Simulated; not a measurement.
BaTiO₃ as a strained film

Level of theory: DFT r2SCAN, scalar-relativistic, plane waves, PAW. Run with 500 eV cutoff, 8×8×8 k-mesh, Gaussian smearing of 0.02 eV, no spin polarisation.

Reference structure (relaxed):

```xyz
5
Lattice="3.9940 0.0000 0.0000 0.0000 3.9940 0.0000 0.0000 0.0000 3.9940" Properties=species:S:1:pos:R:3 pbc="T T T"
Ba    1.9970    1.9970    1.9970
Ti    0.0000    0.0000    0.0000
O     1.9970    0.0000    0.0000
O     0.0000    1.9970    0.0000
O     0.0000    0.0000    1.9970
```

The a-b plane is strained alike in both directions, as on a substrate, while c and the atoms relax within the symmetry that the strain leaves. Stress is positive in compression; energies are free energies at the smearing used, per atom.

| strain (%) | c (Å) | σ in plane (GPa) | ΔE (meV/atom) |
| --- | --- | --- | --- |
| -3.0 | 4.0886 | 12.27 | 27.55 |
| -2.0 | 4.0552 | 7.73 | 11.81 |
| -1.0 | 4.0238 | 3.66 | 2.85 |
| +0.0 | 3.9940 | 0.00 | 0.00 |
| +1.0 | 3.9661 | -3.29 | 2.67 |
| +2.0 | 3.9399 | -6.25 | 10.33 |
| +3.0 | 3.9155 | -8.93 | 22.54 |

Q: Get the biaxial modulus twice, from the stresses and from the energies of the innermost pair.

A: From stress: M = −Δσ/Δε = (3.66 − (-3.29)) / 0.020 = 347 GPa. Two in-plane directions each store σε/2, so the energy density is Mε²: M = (mean ΔE)/(V ε²) = 2.76 meV / (12.743 Å³ × 0.010²) × 0.16022 GPa Å³/meV = 347 GPa. The two agree.

Q: How well does Mε², with M from the stresses, predict the outermost points?

A: 24.9 meV predicted against 27.6 computed at -3.0 %; 24.9 meV predicted against 22.5 computed at +3.0 %. Compression costs more than stretching, the usual sign of bonds that stiffen as they shorten.

Q: How does c respond, and up to what thickness can a film with 1 % or 2 % misfit stay coherent on a thick substrate?

A: c answers with ε_c = −0.72 ε. In an isotropic solid that ratio is 2ν/(1 − ν), so ν = r/(2 + r) = 0.27. A film of thickness h stores Mε²h per area, 34.7 mJ/m² per nm at 1 %. The Matthews–Blakeslee balance for pure edge misfit dislocations, h = b/(8πf(1 + ν)) × (ln(h/b) + 1), with b taken as the in-plane vector a = 3.99 Å, solved by iteration, gives 4.2 nm at f = 1 % and 1.4 nm at 2 %. This is an isotropic estimate in which the moduli cancel; the real Burgers vector, glide system, anisotropy and slow kinetics can shift it by a factor of a few, mostly upward.

Symmetry holds off the tilts and polar distortions that many cubic perovskites undergo.

The film behaves as a stiff elastic medium whose response is clearly anharmonic: in-plane stress reaches 12.27 GPa at the largest compression but only 8.93 GPa in magnitude at the equal stretch. The likely cause is short-range repulsion between the closed shells of the ions, which rises steeply as the in-plane Ti–O bonds shorten. Lengthening c relieves part of this but doesn't conserve volume. The tetragonality found here is therefore purely elastic and no sign of ferroelectricity.

In BaTiO₃ the missing freedom that matters most is polar, since hybridisation between empty Ti 3d and filled O 2p states favours off-centre Ti. Compression typically turns the polarisation out of plane and tension turns it in plane. Allowing this would probably lengthen c further under compression and lower the energy by an amount that depends on strain, so the modulus and the c response describe the paraelectric lattice rather than a ferroelectric film.

Cost: 14 of the runs behind this (inputs of 5 atoms) needed 21 to 78 s of wall time each (median 32 s), on one thread of Arm Neoverse V2 or Intel Xeon at 2.5 GHz (Skylake/Cascade Lake). Among them: r2SCAN single point, 21 s; r2SCAN cell relaxation (6 runs), 61 to 78 s each. Launch command: `dft run input.yaml --threads 1 --pin off --max-ram 2560MiB --backend cpu --events-out ev --progress --plain --runs-dir out`. Each time covers all that its run computed. The hosts were shared with other jobs. The program was a development build.
